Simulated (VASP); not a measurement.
ZnBr2, 3 atoms in the cell. It takes space group C2/m (No. 12, monoclinic). Conventional cell: a = 6.321 Å, b = 4.281 Å, c = 7.066 Å, α = 90.00°, β = 100.11°, γ = 90.00°. Br (site symmetry m) has 1 Zn at 2.42 Å as nearest neighbours. Zn (site symmetry 2/m) has 2 Br at 2.42 Å as nearest neighbours. The cell comes from a database or a generator and needn't be the stable form of this composition.

- Program: VASP 6.6.1
- Task: single point
- Functional: PBEsol
- Potentials or basis: VASP PAW PBE potentials, release 64 (Br, Zn)
- Cutoff: 500 eV
- k mesh: 8 × 8 × 4
- Occupations: gaussian, width 0.05 eV
- Spin: no spin polarisation
- Further INCAR settings: ALGO = Normal; EDIFF = 1.00e-06; NBANDS = 20

Potentials or basis: VASP PAW PBE potentials, release 64 (Br, Zn).

Run with:

```sh
$ python run.py
```

Hardware: 1 thread of Intel(R) Xeon(R) 6975P-C (Granite Rapids), on a shared host.

Problem. Estimate the wall time of this run.

Solution. Wall time 61 s on 1 thread of Intel(R) Xeon(R) 6975P-C (Granite Rapids) (shared host), peak memory 0.28 GiB. Counts: scf iterations 13, k points 78.
